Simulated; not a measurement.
Te3As2 (Kalgoorlieite):

```xyz
10
Lattice="7.1787 -2.0099 0.0000 7.1787 2.0099 0.0000 -0.8812 0.0000 9.8597" Properties=species:S:1:pos:R:3 pbc="T T T"
Te    8.1320    0.0000    9.5097
Te    5.3441    0.0000    0.3500
Te    2.6092    0.0000    6.5173
Te   10.8670    0.0000    3.3424
Te   13.3139    0.0000    7.0319
Te    0.1622    0.0000    2.8278
As    5.0590    0.0000    5.5155
As    8.4171    0.0000    4.3442
As   10.6914    0.0000    8.4715
As    2.7847    0.0000    1.3882
```

Base run:

* Program: an electronic-structure code
* Functional: PBEsol
* Potentials or basis: all-electron LAPW, scalar-relativistic
* Cutoff: 248 eV (chosen from the basis error)
* Basis error allowed: 0.002 eV/atom
* k mesh: 7 × 7 × 3
* Occupations: fermi-dirac, width 0.05 eV
* Spin: no spin polarisation

Its results: band gap on the k mesh 0.43 eV, indirect (least direct gap 0.45 eV); pressure -0.7 GPa; largest force 0.154 eV/Å.

Question: The run is repeated on the same cell with these changes: functional from PBEsol to LDA. What comes out?

Answer: Band gap on the k mesh 0.43 eV, indirect (least direct gap 0.44 eV); pressure -1.9 GPa; largest force 0.148 eV/Å.

LDA binds more tightly than PBEsol, so the same cell stands under less pressure.

Caveats: spin-orbit coupling is left out, which moves the levels of the heavy elements.

Wall times with 10 atoms in the input: LDA band structure, 83 s; PBEsol band structure, 83 s. They ran on 8 threads of Intel Xeon Platinum 8259CL (Skylake/Cascade Lake). The times give a sense of scale, and aren't a controlled comparison. The hosts were shared with other jobs. The program was a development build.
